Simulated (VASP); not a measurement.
Write an ASE script for VASP 6.6.1 that does the following.

| Property | Result |
| --- | --- |
| Task | single point |
| Functional | PBE |
| Potentials or basis | VASP PAW PBE potentials, release 64 (Ir, Cl) |
| Cutoff | 520 eV |
| k mesh | 5 × 5 × 5 |
| Occupations | gaussian, width 0.02 eV |
| Spin | no spin polarisation |
| Further INCAR settings | ALGO = Normal; EDIFF = 1.00e-07; NBANDS = 40 |

The structure of IrCl3 lies in IrCl3.cif:

```cif
data_IrCl3
_cell_length_a 6.08205814
_cell_length_b 6.08205814
_cell_length_c 6.11670533
_cell_angle_alpha 99.06911687
_cell_angle_beta 99.06911687
_cell_angle_gamma 120.01494918
_space_group_name_H-M_alt 'P1'
_space_group_name_Hall 'P 1'
_space_group_IT_number 1
loop_
_space_group_symop_operation_xyz
'x,y,z'
loop_
_atom_site_label
_atom_site_type_symbol
_atom_site_symmetry_multiplicity
_atom_site_Wyckoff_symbol
_atom_site_fract_x
_atom_site_fract_y
_atom_site_fract_z
_atom_site_occupancy
Ir1 Ir 1 a 0.8333699300 0.1666300700 0.0000000000 1
Ir2 Ir 1 a 0.1666300700 0.8333699300 0.0000000000 1
Cl1 Cl 1 a 0.0774561300 0.4293269100 0.7767132700 1
Cl2 Cl 1 a 0.5706730900 0.9225438700 0.2232867300 1
Cl3 Cl 1 a 0.2189359400 0.2189359400 0.2238723000 1
Cl4 Cl 1 a 0.7810640600 0.7810640600 0.7761277000 1
Cl5 Cl 1 a 0.4293269100 0.0774561300 0.7767132700 1
Cl6 Cl 1 a 0.9225438700 0.5706730900 0.2232867300 1
```

The cell comes from a database or a generator and needn't be the stable form of this composition.

The input as run:

run.py

```python
from ase.calculators.vasp import Vasp
from ase.dft.bandgap import bandgap
from ase.io import read

atoms = read('IrCl3.cif')
calc = Vasp(
    directory='calc',
    xc='pbe',
    pp='PBE',
    setups='recommended',
    prec='Accurate',
    encut=520,
    ediff=1e-07,
    ismear=0,
    sigma=0.02,
    lreal=False,
    lasph=True,
    nelm=100,
    algo='Normal',
    isif=2,
    lwave=False,
    lcharg=False,
    kpts=[5, 5, 5],
    gamma=True,
    nbands=40,
)
atoms.calc = calc

print('energy (eV):', atoms.get_potential_energy())
print('free energy (eV):', atoms.get_potential_energy(force_consistent=True))
print('forces (eV/A):')
print(atoms.get_forces())
print('stress (eV/A^3, Voigt):', atoms.get_stress())
print('Fermi level (eV):', calc.get_fermi_level())
gap, top, bottom = bandgap(calc)
print('band gap (eV):', gap, 'from (spin, k, band)', top, 'to', bottom)
```

Potentials or basis: VASP PAW PBE potentials, release 64 (Ir, Cl).

Launch:

```sh
$ python run.py
```

Results of the run:

- Pressure: 1.3 GPa
- Largest force: 0.013 eV/Å
- Band gap on the k mesh: 1.82 eV, indirect (least direct gap 1.89 eV)

Caveat: spin-orbit coupling is left out, which moves the levels of the heavy elements; an odd mesh through Γ misses points on the zone boundary, where band edges often lie; this functional lacks dispersion, which binds the layers, so the pressure and a relaxed spacing across them are unreliable.

Run time: 3.3 min on 1 thread of AMD EPYC 9R45 (Zen 5), on a shared host, peak memory 0.41 GiB.
